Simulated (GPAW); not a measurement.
# TaC (Fm-3m) in GPAW: further runs, part 2 of 2

GPAW 26.7.0. The steps go on from the part before.

## Step 5: Band structure, r2SCAN, spin-orbit coupling, no magnetisation

Contents of run.py:

```python
import numpy as np
from ase.dft.bandgap import bandgap
from ase.io import read, write
from ase.units import GPa
from gpaw import GPAW, PW
from gpaw.spinorbit import soc_eigenstates

atoms = read('TaC.xyz')

calc = GPAW(mode=PW(800),
            xc='MGGA_X_R2SCAN+MGGA_C_R2SCAN',
            kpts={'size': (7, 7, 7), 'gamma': True},
            occupations={'name': 'fermi-dirac', 'width': 0.05},
            nbands=19,
            convergence={'density': 1e-05, 'energy': 1e-05},
            maxiter=150,
            txt='gpaw.txt')
atoms.calc = calc
energy = atoms.get_potential_energy()
forces = atoms.get_forces()
stress = atoms.get_stress()
calc.write('gs.gpw')
write('result.traj', atoms)
print(f'Energy: {energy:.6f} eV')
print('Forces (eV/A):')
print(forces.round(4))
print('Stress (GPa):', (stress / GPa).round(3))
print('Fermi level:', round(calc.get_fermi_level(), 4), 'eV')
print(f'Gap: {bandgap(calc)[0]:.4f} eV, direct: {bandgap(calc, direct=True)[0]:.4f} eV')

path = atoms.cell.bandpath('GXWKGLUWLK,UX', npoints=80, eps=1e-4)
bs_calc = calc.fixed_density(kpts=path, symmetry='off', nbands=28,
                             convergence={'bands': 'CBM+6.0', 'eigenstates': 1e-6}, txt='bands.txt')
bs = bs_calc.band_structure()
bs.write('bs.json')
print(f'Gap on the path: {bandgap(bs_calc)[0]:.4f} eV')

soc = soc_eigenstates(bs_calc, theta=0, phi=0, ignore_xc_potential=True)
np.savetxt('soc_bands.dat', soc.eigenvalues(), fmt='%.4f')
mesh = soc_eigenstates('gs.gpw', theta=0, phi=0, ignore_xc_potential=True)
np.savetxt('soc_mesh.dat', mesh.eigenvalues(), fmt='%.4f')
print('Fermi level with spin-orbit coupling:', round(mesh.fermi_level, 4), 'eV')
```

Contents of TaC.xyz:

```xyz
2
Lattice="0.0000000000 2.2230000000 2.2230000000 2.2230000000 0.0000000000 2.2230000000 2.2230000000 2.2230000000 0.0000000000" Properties=species:S:1:pos:R:3 pbc="T T T"
Ta     0.0000000000      0.0000000000      0.0000000000
C      2.2230000000      2.2230000000      2.2230000000
```

Command:

```
OMP_NUM_THREADS=1 python run.py
```

Results (log left out):

- Free energy: -34.4725 eV
- Pressure: 4.1 GPa
- Band gap along the path: none (metal or under the smearing width)

Levels at the corners of the path, in eV from the Fermi level:
```
point  band 13  band 14  band 15  band 16  band 17  band 18  band 19  band 20
    Γ    -1.51    -1.51    -1.11    -1.11    -0.80    -0.80    -0.51    -0.51
    X    -4.65    -4.65    -2.12    -2.12    -1.63    -1.63     2.57     2.57
    W    -5.59    -5.59    -4.87    -4.87     1.70     1.70     1.72     1.72
    K    -5.14    -5.14    -4.07    -4.07    -0.59    -0.59     3.23     3.23
    Γ    -1.51    -1.51    -1.11    -1.11    -0.80    -0.80    -0.51    -0.51
    L    -5.92    -5.92    -5.80    -5.80     2.79     2.79     2.82     2.82
    U    -5.14    -5.14    -4.07    -4.07    -0.59    -0.59     3.23     3.23
    W    -5.59    -5.59    -4.87    -4.87     1.70     1.70     1.72     1.72
    L    -5.92    -5.92    -5.80    -5.80     2.79     2.79     2.82     2.82
    K    -5.14    -5.14    -4.07    -4.07    -0.59    -0.59     3.23     3.23
    U    -5.14    -5.14    -4.07    -4.07    -0.59    -0.59     3.23     3.23
    X    -4.65    -4.65    -2.12    -2.12    -1.63    -1.63     2.57     2.57
```

Caveat: spin-orbit coupling was added after a scalar SCF, so levels and gaps hold it while energy, forces, pressure and moments don't; this program's spin-orbit splittings come out too wide for heavy elements; the PAW data sets were made with another functional, which shifts forces and pressure a little.

## Step 6: Density of states, PBE (the cell as VASP's run set it)

Contents of run.py:

```python
import numpy as np
from ase.dft.bandgap import bandgap
from ase.io import read, write
from ase.units import Bohr, GPa
from gpaw import GPAW, PW
from gpaw.elf import elf_from_dft_calculation

atoms = read('POSCAR')

calc = GPAW(mode=PW(800),
            xc='PBE',
            kpts={'size': (10, 10, 10), 'gamma': True},
            occupations={'name': 'methfessel-paxton', 'order': 0, 'width': 0.05},
            nbands=19,
            convergence={'density': 1e-05, 'energy': 1e-05},
            maxiter=150,
            txt='gpaw.txt')
atoms.calc = calc
energy = atoms.get_potential_energy()
forces = atoms.get_forces()
stress = atoms.get_stress()
calc.write('gs.gpw')
write('result.traj', atoms)
print(f'Energy: {energy:.6f} eV')
print('Forces (eV/A):')
print(forces.round(4))
print('Stress (GPa):', (stress / GPa).round(3))
print('Fermi level:', round(calc.get_fermi_level(), 4), 'eV')
print(f'Gap: {bandgap(calc)[0]:.4f} eV, direct: {bandgap(calc, direct=True)[0]:.4f} eV')

# fields on the real-space grid
write('density.cube', atoms, data=calc.get_pseudo_density() * Bohr**3)
write('potential.cube', atoms, data=calc.get_electrostatic_potential())
write('elf.cube', atoms, data=elf_from_dft_calculation(calc).data)

dense = calc.fixed_density(kpts={'size': (15, 15, 15), 'gamma': True}, update_fermi_level=True,
                           nbands=28, convergence={'bands': 'CBM+6.0', 'eigenstates': 1e-6}, txt='dos.txt')
ef = dense.get_fermi_level()
dos = dense.dos(shift_fermi_level=False)
energies = np.linspace(ef - 14, ef + 6, 401)
spins = [None]
columns = [energies] + [dos.raw_dos(energies, spin=s, width=0.1) for s in spins]
for symbol, l in [('C', 0), ('C', 1), ('Ta', 0), ('Ta', 1), ('Ta', 2)]:
    for s in spins:
        columns.append(sum(dos.raw_pdos(energies, a=a.index, l=l, spin=s, width=0.1)
                           for a in atoms if a.symbol == symbol))
np.savetxt('dos.dat', np.array(columns).T, fmt='%.4f')
print('Fermi level on the dense mesh:', round(ef, 4), 'eV')
```

Contents of POSCAR:

```
TaC
1.0
    3.1437967500      0.0000000000      0.0000000000
    1.5718983750      2.7226078498      0.0000000000
    1.5718983750      0.9075359499      2.5668992975
Ta C
1 1
Direct
    0.0000000000      0.0000000000      0.0000000000
    0.5000000000      0.5000000000      0.5000000000
```

Potentials or basis: GPAW PAW data sets (gpaw-data 1.2.1), pw.

Command:

```
OMP_NUM_THREADS=1 python run.py
```

The run converged. Its results:

| Property | Result |
| --- | --- |
| Free energy | -20.2876 eV |
| Pressure | 7.2 GPa |
| Band gap on the k mesh | none (metal or under the smearing width) |
| Density of states at the Fermi level | 1.13 states/eV per cell |

Levels at points of the mesh, in eV from the Fermi level:
| k point | band 5 | band 6 | band 7 | band 8 | band 9 | band 10 | band 11 | band 12 | band 13 | band 14 |
| --- | --- | --- | --- | --- | --- | --- | --- | --- | --- | --- |
| (0.00, 0.00, 0.00) | -14.74 | -1.26 | -1.26 | -1.26 | -0.43 | -0.43 | -0.43 | 0.75 | 0.75 | 6.73 |
| (0.50, 0.50, 0.00) | -12.65 | -4.55 | -4.49 | -1.70 | -1.70 | 2.72 | 4.19 | 4.19 | 7.08 | 8.30 |
| (0.50, 0.50, 0.50) | -10.31 | -8.66 | -5.42 | -5.42 | 2.82 | 2.82 | 3.82 | 5.45 | 10.08 | 10.08 |

States per cell in windows of 1 eV (zero at the Fermi level; states under -8 eV left out):
```csv
from (eV),total
-8.0,0.50
-7.0,0.71
-6.0,1.06
-5.0,2.58
-4.0,0.71
-3.0,0.35
-2.0,0.42
-1.0,0.54
0.0,0.70
1.0,1.03
2.0,1.42
3.0,1.80
4.0,1.03
```

## Step 7: Summary

```csv
task,level,potentials or basis,spin,cell,k mesh,smearing,band path,band points,eigensolver,spin axis theta (degrees),spin axis phi (degrees),pressure (GPa)
band structure,revPBE,"the program's PAW data sets (release 1.2.1) made for this functional, pw",off,as given,10 × 10 × 10,fermi-dirac 0.05 eV,"GXWKGLUWLK,UX",60,-,-,-,11.0
band structure,BLYP,"PAW data sets generated in the run's folder for this functional, pw",off,as given,10 × 10 × 10,fermi-dirac 0.05 eV,"GXWKGLUWLK,UX",80,davidson,-,-,15.6
band structure,r2SCAN,"GPAW PAW data sets (gpaw-data 1.2.1), pw",off,as given,10 × 10 × 10,fermi-dirac 0.05 eV,"GXWKGLUWLK,UX",60,-,-,-,4.1
band structure,r2SCAN,"GPAW PAW data sets (gpaw-data 1.2.1), pw","SOC, no magnetisation",as given,7 × 7 × 7,fermi-dirac 0.05 eV,"GXWKGLUWLK,UX",80,-,0,0,4.1
density of states,PBE,"GPAW PAW data sets (gpaw-data 1.2.1), pw",off,the cell as VASP's run set it,10 × 10 × 10,gaussian 0.05 eV,-,-,-,-,-,7.2
```

Alike in all rows: cutoff (eV) 800.

Caveats: spin-orbit coupling is left out, which moves the levels of the heavy elements (some runs); the PAW data sets were made with another functional, which shifts forces and pressure a little (some runs); so large a pressure means that the cell lies far from this level's equilibrium, or that cutoff or potentials fall short (some runs); spin-orbit coupling was added after a scalar SCF, so levels and gaps hold it while energy, forces, pressure and moments don't (some runs); this program's spin-orbit splittings come out too wide for heavy elements (some runs).

Total energies depend on the potentials used, so only differences within one code and one set of settings carry meaning.
